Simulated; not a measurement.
## SiRu: equation of state with PBEsol

The system is SiRu.

```xyz
2
Lattice="2.9161 0.0000 0.0000 0.0000 2.9161 0.0000 0.0000 0.0000 2.9161" Properties=species:S:1:pos:R:3 pbc="T T T"
Ru    0.0000    0.0000    0.0000
Si    1.4581    1.4581    1.4581
```

The cell comes from a database or a generator and needn't be the stable form of this composition.

- Program: an electronic-structure code
- Task: equation of state
- Functional: PBEsol
- Potentials or basis: all-electron LAPW, scalar-relativistic
- Basis error allowed: 0.001 eV/atom
- k mesh: 9 × 9 × 9
- Occupations: fermi-dirac, width 0.05 eV
- Spin: no spin polarisation

| Item | Value |
| --- | --- |
| Equilibrium volume | 12.33 Å³/atom |
| Bulk modulus | 279 GPa |
| Pressure derivative of the bulk modulus | 4.4 |

Energy against volume, from the lowest point:
| volume (Å³/atom) | energy (meV/atom) |
| --- | --- |
| 11.655 | 35.68 |
| 11.903 | 13.70 |
| 12.151 | 2.15 |
| 12.399 | 0.00 |
| 12.647 | 6.31 |
| 12.895 | 20.21 |
| 13.143 | 40.86 |

All runs of the series together: 110 s on 1 thread of Intel(R) Xeon(R) Processor @ 2.50GHz (Skylake/Cascade Lake), with other jobs on the host.
